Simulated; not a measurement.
BaAg2GeS4: input and output

The input, for the program (plane waves, PAW):

```yaml
crystal:
  lattice:
    - [-3.44197988, 3.44197988, 4.04135219]
    - [3.44197988, -3.44197988, 4.04135219]
    - [3.44197988, 3.44197988, -4.04135219]
  atoms:
    - { symbol: Ge, position: [0.5, 0.5, 0.0] }
    - { symbol: Ag, position: [0.75, 0.25, 0.5] }
    - { symbol: Ag, position: [0.25, 0.75, 0.5] }
    - { symbol: S, position: [0.5323, 0.5323, 0.3766] }
    - { symbol: S, position: [0.4677, 0.8443, 0.0] }
    - { symbol: S, position: [0.1557, 0.1557, 0.6234] }
    - { symbol: S, position: [0.8443, 0.4677, 0.0] }
    - { symbol: Ba, position: [0.0, 0.0, 0.0] }
  symmetry: { tolerance: 0.0003 }
kpoints:
  mp_grid: { grid: [5, 5, 5], shift: [0, 0, 0] }
  band_path:
    path:
      - [0.0, 0.0, 0.0]
      - [0.0, 0.0, 0.5]
      - [0.25, 0.25, 0.25]
      - [0.0, 0.5, 0.0]
      - [0.0, 0.0, 0.0]
      - [0.5, 0.5, -0.5]
      - [0.43134403, 0.56865597, -0.43134403]
      - [-0.43134403, 0.43134403, 0.43134403]
      - [0.0, 0.0, 0.0]
      - [0.0, 0.0, 0.5]
      - [-0.36268806, 0.36268806, 0.5]
    npoints: 6
magnetization:
  spin_polarized: false
scf:
  occupations: { method: fermi_dirac, width: 0.1488 }
  lower_state_search: "off"
  max_iter: 200
hamiltonian:
  pseudopotentials: { kind: paw }
  xc: r2scan
basis:
  ecutwfc: 500
  fft_grid_basis: typed
output:
  forces: true
  stress: true
  eigenvalues: true
  bader: true
  populations: true
  elf: true
  write_potential: true
  volumetric_format: npy
  dos:
    e_range: [-12, 8]
    de: 0.05
    projected: { site_lists: { Ag: [Ag], Ba: [Ba], Ge: [Ge], S: [S] } }
checkpoint:
  read: saved_state
```

The saved state is an earlier solution for the same cell, perhaps on another mesh. 

Output (shortened):

```
SCF iter   1: F=-29105.9644 eV  Δρ=6.22e-4  dr2=3.19e-4  dr2_τ=2.58e-4
SCF iter   2: F=-29105.9645 eV  Δρ=3.28e-4  dr2=7.90e-5  dr2_τ=4.66e-5
SCF iter   3: F=-29105.9645 eV  Δρ=8.16e-5  dr2=1.25e-5  dr2_τ=1.78e-6
SCF iter   4: F=-29105.9645 eV  Δρ=2.68e-5  dr2=8.21e-7  dr2_τ=2.38e-7
SCF iter   5: F=-29105.9645 eV  Δρ=6.16e-6  dr2=4.59e-8  dr2_τ=9.74e-9
Free energy (F): -29105.9645 eV
Harris-Foulkes:  -29105.9645 eV  (|F-HF|=3.53e-8)
Internal energy: -29105.9624 eV  (E = F + TS)
E sigma→0 (E₀):  -29105.9634 eV
Entropy (-TS):   -0.0021 eV (-0.263 meV/atom)
Fermi energy:    8.6713 eV
--- Per-component energies (eV) ---
  E_band       = -1024.3181
  E_kinetic    = 1761.8029
  E_local      = -10386.7048  (includes V_loc(G=0)·N_el)
  E_nonlocal   = 758.3122
  E_hartree    = 4568.8545
  E_xc         = -948.0675
  E_vxc        = -1116.4378  (∫ρ·V_xc dr)
  E_paw        = -17574.6557  (= ΣΔE_a)
  E_vpaw       = -1245.4605  (= ΣTr[D̂ρ^β])
  E_aug_tail   = 0.0001  (compensation charges beyond the density's cutoff)
  E_vtau       = 66.4702  (kinetic-family band-sum trace: ∫τ·v_τ [+ j·A + Jᵃ·Aᵃ] dr)
  E_ewald      = -7283.0310
  E_core_change = -2.4730  (= ΣΔE_core)
  E_smearing   = -0.0021  (= −TS)
--- Forces (eV/Å), atoms counted from 1 ---
  atom   1  Ge     0.0000     0.0000     0.0000
  atom   2  Ag     0.0000     0.0000     0.0000
  atom   3  Ag     0.0000     0.0000     0.0000
  atom   4  S     -0.0091    -0.0091     0.0009
  atom   5  S     -0.0091     0.0091    -0.0009
  atom   6  S      0.0091     0.0091     0.0009
  atom   7  S      0.0091    -0.0091    -0.0009
  atom   8  Ba     0.0000     0.0000     0.0000
--- Stress (GPa, compression-positive) ---
       -0.8991       0.0000       0.0000
        0.0000      -0.8991       0.0000
        0.0000       0.0000      -0.2759
  P = ⅓ Tr σ = -0.6914 GPa (-6.914 kbar)
--- Löwdin populations: 8 sites ---
  site symbol       q [e]
     0     Ge     13.3947
     1     Ag     18.4630
     2     Ag     18.4630
     3      S      6.6833
     4      S      6.6833
     5      S      6.6833
     6      S      6.6833
     7     Ba      8.3405
  spilling = 0.0070 (of n_electrons = 86.0000)
--- Bader charges: 8 sites ---
  site symbol  charge [e]  shift [e]
     0     Ge      1.4289     0.0072
     1     Ag      0.4088     0.0021
     2     Ag      0.4088     0.0021
     3      S     -0.9465     0.0008
     4      S     -0.9465     0.0008
     5      S     -0.9465     0.0008
     6      S     -0.9464     0.0008
     7     Ba      1.5395     0.0000
```

Origin: a database entry at a rescaled volume.

Cost: the run behind this (8 atoms in its input) took 2.1 min on one thread (processor not recorded). The program was a development build.
